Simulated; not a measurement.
input.yaml for CaSi2Pd2

```yaml
crystal:
  lattice:
    - [-2.0992535536, 2.0992535536, 4.938489343]
    - [2.0992535536, -2.0992535536, 4.938489343]
    - [2.0992535536, 2.0992535536, -4.938489343]
  atoms:
    - { symbol: Ca, position: [0.0, 0.0, 0.0] }
    - { symbol: Si, position: [0.37880292, 0.37880292, 0.0] }
    - { symbol: Si, position: [0.62119708, 0.62119708, 0.0] }
    - { symbol: Pd, position: [0.25, 0.75, 0.5] }
    - { symbol: Pd, position: [0.75, 0.25, 0.5] }
basis:
  ecutwfc: 420
kpoints:
  mp_grid: { kspacing: 1.2 }
hamiltonian:
  xc: blyp
scf:
  occupations: { method: gaussian, width: 0.1 }
  n_extra_bands: 12
  mixing: { ndim: 4, q_tf: 0.36 }
  initial_density: { chi_scale: 0, normalization: atom }
  eigensolver: { kind: davidson, full_accuracy: true }
  max_iter: 94
output:
  forces: true
  stress: true
  eigenvalues: true
```

Command:

```bash
dft run input.yaml --threads 1 --pin off --max-ram 1331MiB --backend cpu --events-out ev --progress --plain --runs-dir out
```

Output, shortened (HF is the Harris–Foulkes energy, dr2 the density residual in eV):

```text
scf.n_extra_bands = 12 over 27 filled bands (N_el = 54.0): the run solves 39 bands
Pseudopotential: Ca, paw, valence charge 10, recommended cutoff 420 eV (normal)
Pseudopotential: Si, paw, valence charge 4, recommended cutoff 420 eV (normal)
Pseudopotential: Pd, paw, valence charge 18, recommended cutoff 420 eV (normal)
Crystal: 5 atoms, lattice volume = 87.053 Å³
Basis set: ecut = 420 eV, 1669 PW (Γ), exchange–correlation on 80×80×80 points (8 copies of the dense FFT grid, shifted against one another)
Bands: 39, of which v1, the nominal top of the filled ones, is band 27 counted from 1 (26 counted from 0)
Symmetry: 16 space group operations
Space group: I4/mmm (ITA 139), of the structure as read, at distance tolerance 4.4e-5 Å
k-points: 4 of 8
PAW frozen core: Ca, regenerated for the run's functional, and the local potential with it (the file was generated under x = pbe(κ = 0.804, μ = 0.2195), c = pbe(β = 0.0667))
PAW frozen core: Si, regenerated for the run's functional, and the local potential with it (the file was generated under x = pbe(κ = 0.804, μ = 0.2195), c = pbe(β = 0.0667))
PAW frozen core: Pd, regenerated for the run's functional, and the local potential with it (the file was generated under x = pbe(κ = 0.804, μ = 0.2195), c = pbe(β = 0.0667))
Initial density: superposition of atomic densities
SCF iter   1: HF=-17088.551567 eV  Δρ=2.02e-1  dr2=6.13e1 (applied; sched 1.00e-12) reapply=5
SCF iter   2: HF=-17109.769366 eV  Δρ=2.71e-1  dr2=1.01e2 (applied; sched 1.00e-12) reapply=1
SCF iter   3: HF=-17085.538059 eV  Δρ=1.15e-1  dr2=2.03e1 (applied; sched 1.00e-12)
SCF iter   4: HF=-17080.825022 eV  Δρ=2.04e-2  dr2=4.33e-1 (applied; sched 1.00e-12) reapply=1
   ...
SCF iter   8: HF=-17080.751745 eV  Δρ=1.55e-4  dr2=1.27e-5 (applied; sched 1.00e-12)
SCF iter   9: HF=-17080.751746 eV  Δρ=3.19e-5  dr2=3.23e-7 (applied; sched 1.00e-12)
SCF iter  10: F=-17080.751746 eV  HF=-17080.751746 eV  Δρ=6.52e-6  dr2=6.75e-8 (applied; sched 1.00e-12)
SCF 1 converged in 10 iterations: F = -17080.751746 eV  dr2 = 6.75e-8
  Residual-converged pass: ⟨swp⟩=1.2  max |occ|·‖R‖ = 4.7e-6 eV (tolerance 6.7e-6 eV) dr2=6.75e-8  dr2_onsite=8.40e-10  max |Δocc| = 2.4e-27
SCF converged after 10 iterations
Free energy (F): -17080.751746 eV
E sigma→0 (E₀):  -17080.740511 eV
Entropy (-TS):   -0.022470 eV (-4.494 meV/atom)
Fermi energy:    13.366769 eV
--- Forces (eV/Å), atoms counted from 1 ---
  atom   1  Ca    -0.00000000     0.00000000    -0.00000000
  atom   2  Si     0.00000000     0.00000000    -1.04223608
  atom   3  Si     0.00000000     0.00000000     1.04223608
  atom   4  Pd     0.00000000     0.00000000     0.00000000
  atom   5  Pd     0.00000000     0.00000000     0.00000000
--- Stress (GPa, compression-positive) ---
        7.209968      -0.000000       0.000000
       -0.000000       7.209968       0.000000
        0.000000       0.000000       3.200148
  P = ⅓ Tr σ = 5.8734 GPa (58.734 kbar)
```

These settings were drawn at random to show what each does; none of the numbers is a converged property of the crystal. Forces of this functional on these PAW sets can be off by 10 %.

Wall time of the runs with 5 atoms in the input: BLYP single point, 8.3 s; PBE single point, 12 s. They ran on one thread (processor not recorded). Each time covers all that its run computed. The program was a development build.
